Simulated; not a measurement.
# SiO2: the cost of one run

Program: an electronic-structure code. Level of theory: DFT r2SCAN, scalar-relativistic, plane waves, PAW. These are calculated values, not measurements.

### Step 1. The structure to begin with

It takes space group P6_422 (No. 181, hexagonal). Conventional cell: a = 5.060 Å, b = 5.060 Å, c = 5.541 Å, α = 90.00°, β = 90.00°, γ = 120.00°. Si (site symmetry 222) has 4 O at 1.61 Å as nearest neighbours. Around O (site symmetry 2) lie 2 Si at 1.61 Å.

Coordinates:

```cif
data_structure
_symmetry_space_group_name_H-M 'P 1'
_symmetry_Int_Tables_number 1
_cell_length_a 5.0597
_cell_length_b 5.0597
_cell_length_c 5.5411
_cell_angle_alpha 90.000
_cell_angle_beta 90.000
_cell_angle_gamma 120.000
_cell_volume 122.85
loop_
_atom_site_label
_atom_site_type_symbol
_atom_site_fract_x
_atom_site_fract_y
_atom_site_fract_z
_atom_site_occupancy
Si1 Si 0.00000 0.50000 0.33333 1
Si2 Si 0.50000 0.50000 0.66667 1
Si3 Si 0.50000 0.00000 0.00000 1
O1 O 0.58350 0.79175 0.83333 1
O2 O 0.79175 0.58350 0.50000 1
O3 O 0.79175 0.20825 0.16667 1
O4 O 0.41650 0.20825 0.83333 1
O5 O 0.20825 0.41650 0.50000 1
O6 O 0.20825 0.79175 0.16667 1
```

It goes back to an entry of the Materials Project, which need not be the stable form.

This cell was relaxed beforehand with the same method: volume 13.65 Å³/atom, gap on the mesh 6.30 eV.

### Step 2. Zero of energy

Reference values: F = -5340.1971 eV; pressure -0.03 GPa; largest force 0.001 eV/Å; gap on the mesh 6.30 eV. It was computed beforehand with the settings of the runs below.

### Step 3. The scan: rattled cells

All atoms are moved at random with no net shift, in some cells together with a random strain.

### Step 4. At rms move = 0.081 Å

Contents of input.yaml:

```yaml
crystal:
  lattice:
    - [5.0065900858, -0.1974253739, -0.2403777289]
    - [-2.674270432, 4.4520495814, -0.0699463412]
    - [-0.2632486922, -0.2404384402, 5.5800183352]
  atoms:
    - { symbol: Si, position: [0.0086844343, 0.5097543649, 0.3447955482] }
    - { symbol: Si, position: [0.4802369319, 0.4894648561, 0.6432121793] }
    - { symbol: Si, position: [0.5172893683, -0.0016661905, -0.000173941] }
    - { symbol: O, position: [0.60370343, 0.7993948466, 0.8353312658] }
    - { symbol: O, position: [0.7873584406, 0.5860457589, 0.49329512] }
    - { symbol: O, position: [0.7784328234, 0.2019323264, 0.170183206] }
    - { symbol: O, position: [0.4130266014, 0.203867348, 0.8374919417] }
    - { symbol: O, position: [0.2071116102, 0.4225465348, 0.498671007] }
    - { symbol: O, position: [0.2041563598, 0.7886601548, 0.1771936729] }
basis:
  ecutwfc: 500
kpoints:
  mp_grid: { grid: [6, 6, 4] }
hamiltonian:
  xc: r2scan
scf:
  occupations: { method: gaussian, width: 0.05 }
output:
  forces: true
  stress: true
  eigenvalues: true
```

Command:

```
$ dft run input.yaml --threads 2 --pin off --max-ram 5120MiB --backend cpu --events-out ev --progress --plain --runs-dir out
```

What time and memory should one allow on 2 threads of Intel Xeon 6975P-C (Granite Rapids), shared host?

About 19 s, with a peak of 0.78 GiB.
